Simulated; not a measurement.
Input and command of a calculation (plane waves; scalar-relativistic PAW potentials unless the input names others):

```yaml
crystal:
  lattice:
    - [-1.5672338851, 1.5672338851, 1.5672338851]
    - [1.5672338851, -1.5672338851, 1.5672338851]
    - [1.5672338851, 1.5672338851, -1.5672338851]
  atoms:
    - { symbol: Ag, position: [0.0, 0.0, 0.0] }
basis:
  ecutwfc: 420
kpoints:
  mp_grid: { grid: [20, 20, 20] }
hamiltonian:
  xc: lda
  hubbard: { sites: [{ species: Ag, l: d, u_eff: -5.0 }] }
scf:
  occupations: { method: fermi_dirac, width: 0.15 }
  max_iter: 50
output:
  forces: true
  eigenvalues: true
  stress: true
```

```bash
dft run input.yaml --threads 1 --pin off --max-ram 3072MiB --backend cpu --events-out ev --progress --plain --runs-dir out
```

Abridged log:
```
Basis set: ecut = 420 eV, 321 PW (Γ)
Bands: 14, of which v1, the nominal top of the filled ones, is band 10 counted from 1 (9 counted from 0)
Symmetry: 48 space group operations
k-points: 256 of 8000
SCF iter   1: F=—  HF=-7459.384201 eV  |F-HF|=—  |Δ(HF+E_count)|=         —  Δρ=1.38e-1  dr2=2.93e0  ethr=3.10e-3  ⟨swp⟩=4.5  Hψ=16879  notcnv=0
SCF iter   2: F=—  HF=-7458.859217 eV  |F-HF|=—  |Δ(HF+E_count)|=   5.25e-1  Δρ=8.86e-2  dr2=8.44e-1  ethr=3.10e-3  ⟨swp⟩=2.6  Hψ=9505  notcnv=0  defer=10
SCF iter   3: F=—  HF=-7458.592312 eV  |F-HF|=—  |Δ(HF+E_count)|=   2.67e-1  Δρ=1.33e-2  dr2=1.09e-2  ethr=3.10e-3  ⟨swp⟩=2.7  Hψ=8277  notcnv=0  defer=15
SCF iter   4: F=—  HF=-7458.585116 eV  |F-HF|=—  |Δ(HF+E_count)|=   7.20e-3  Δρ=1.53e-3  dr2=3.29e-4  ethr=5.74e-5  ⟨swp⟩=2.9  Hψ=6883  notcnv=0  defer=15
SCF iter   5: F=—  HF=-7458.584995 eV  |F-HF|=—  |Δ(HF+E_count)|=   1.20e-4  Δρ=2.11e-4  dr2=2.52e-6  ethr=1.73e-6  ⟨swp⟩=1.1  Hψ=3654  notcnv=0  defer=15
SCF iter   6: F=—  HF=-7458.584988 eV  |F-HF|=—  |Δ(HF+E_count)|=   7.74e-6  Δρ=2.66e-5  dr2=8.01e-8  ethr=5.26e-10  ⟨swp⟩=5.7  Hψ=16807  notcnv=0
SCF iter   7: F=-7458.584988 eV  HF=-7458.584988 eV  |F-HF|=1.94e-9  |Δ(HF+E_count)|=   1.95e-8  Δρ=4.64e-6  dr2=2.35e-9  ethr=4.21e-10  ⟨swp⟩=2.0  Hψ=12023  notcnv=0
SCF 1 converged in 7 iterations: F = -7458.584988 eV  dr2 = 2.35e-9
SCF converged after 7 iterations
Free energy (F): -7458.584988 eV
Harris-Foulkes:  -7458.584988 eV  (|F-HF|=1.94e-9)
Internal energy: -7458.560208 eV  (E = F + TS)
E sigma→0 (E₀):  -7458.572598 eV
Entropy (-TS):   -0.024779 eV (-24.779 meV/atom)
Fermi energy:    19.928304 eV
--- Forces (eV/Å), atoms counted from 1 ---
  atom   1  Ag     0.00000000     0.00000000     0.00000000
--- Stress (GPa, compression-positive) ---
        4.815653       0.000000       0.000000
        0.000000       4.815653       0.000000
        0.000000       0.000000       4.815653
  P = ⅓ Tr σ = 4.8157 GPa (48.157 kbar)
Occupation matrices written to <dir>
```

Problem. Find the fault.

Solution. The fault is an enormous or negative U (hamiltonian.hubbard: not typed → {"sites": [{"species": "Ag", "l": "d", "u_eff": -5.0}]}, the first being the value of the sound run). Setting it back cures it. The run converged all the same, with an energy at zero smearing 476 meV/atom below the reference's (the Hamiltonian itself differs), pressure 4.82 GPa, largest force 0.000 eV/Å, no gap on the mesh, so convergence alone doesn't show that an input is right. A reference run on usual settings, whose relaxation ended at this geometry, converged, and the end of its own relaxation has pressure 7.01 GPa, largest force 0.000 eV/Å, no gap on the mesh (its cell was held, or driven to that pressure on purpose).

Time: 6.3 s on 1 thread of Intel(R) Xeon(R) Platinum 8259CL CPU @ 2.50GHz (Skylake/Cascade Lake), with other jobs on the host, peak memory 0.37 GiB.